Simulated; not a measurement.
SiC (Moissanite 3C) under changes of volume

One of the cells (10.346 Å³/atom); the others are scaled copies at fixed shape and fractional positions:

```
CELL_PARAMETERS angstrom
0.00000 2.17900 2.17900
2.17900 0.00000 2.17900
2.17900 2.17900 0.00000
ATOMIC_POSITIONS crystal
Si 0.00000 0.00000 0.00000
C 0.75000 0.75000 0.75000
```

- Program: an electronic-structure code
- Functional: revPBE
- Dispersion: D3(BJ)
- Potentials or basis: built-in PAW
- Cutoff: 420 eV (not typed: the program's choice for these potentials)
- k mesh: 10 × 10 × 10
- Occupations: fermi-dirac, width 0.05 eV
- Spin: no spin polarisation

```csv
volume (Å³/atom),energy over the lowest point (meV/atom),pressure (GPa),gap on the mesh (eV)
9.725,14.79,11.0,1.30
9.932,4.06,5.6,1.32
10.139,0.00,0.7,1.35
10.346,1.94,-3.7,1.36
10.553,9.34,-7.7,1.38
10.760,21.68,-11.3,1.40
10.967,?,?,?
```

Task: What does the run at 10.967 Å³/atom give?

Result: Energy over the lowest point 38.42 meV/atom; pressure -14.6 GPa; gap on the mesh 1.42 eV.

Worked out: A Birch-Murnaghan fit of order 3 (a polynomial in V^(-2/3)) to the other rows has its minimum at 10.17 Å³/atom with B0 = V·E''(V) = 225 GPa and B' = 3.9. It gives 38.49 meV/atom at 10.967 Å³/atom, against the run's 38.42, and -dE/dV = -14.6 GPa, against -14.6. A straight line through the other rows of the gap, of slope 0.975 eV per unit of ln V, extrapolates to 1.42 eV, against the run's 1.42.

Energies are extrapolated to zero smearing.

Caveats: the PAW data sets come from PBE, with cores solved anew for the run's functional, which leaves a small shift of forces and pressure.

A mesh can miss the band edges.

Timing: 7 timed runs behind this (revPBE+D3(BJ) single point; inputs of 2 atoms) took 0.66 to 1.3 s of wall time each (median 0.82 s), on 2 threads of Intel Xeon at 2.6 GHz (Ice Lake). Launch command: `dft run input.yaml --threads 2 --pin off --max-ram 5120MiB --backend cpu --events-out ev --progress --plain --runs-dir out`. The hosts were shared, and the program was a development build.
